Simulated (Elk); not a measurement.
CuAu, 2 atoms in the cell. The structure is tetragonal, space group P4/mmm (No. 123). Conventional cell: a = 2.811 Å, b = 2.811 Å, c = 3.685 Å, α = 90.00°, β = 90.00°, γ = 90.00°. Au (site symmetry 4/mmm) is surrounded by 8 Cu at 2.71 Å and 4 Au at 2.81 Å. Cu (site symmetry 4/mmm) is surrounded by 8 Au at 2.71 Å and 4 Cu at 2.81 Å. 

```yaml
Program: Elk 11.2.3 (patched build)
Task: band structure
Functional: LDA
Potentials_or_basis: APW+lo
rgkmax: 8
k_mesh: 9 × 9 × 7
Occupations: fermi-dirac, width 0.05 eV
Spin: no spin polarisation
Band_path: G-X-M-G-Z-R-A-Z
tasks: "[0, 21]"
Muffin-tin_radii: Au 2.49, Cu 2.13 bohr
gmaxvr: 14
lmaxapw: 10
lmaxo: 10
nrmtscf: 1.5
nempty: 8
epspot: 1e-06
epsengy: 1e-05
maxscl: 120
tforce: yes
```

Potentials or basis: APW+lo.

Run with:

```bash
$ OMP_NUM_THREADS=2 elk
```

Hardware: 2 threads of Arm Neoverse V1, on a shared host.

Problem. Estimate the wall time of this run.

Solution. Run time: 57 s on 2 threads of Arm Neoverse V1, on a shared host, peak memory 0.14 GiB. Counts: scf iterations 17, k points 60, basis 187.
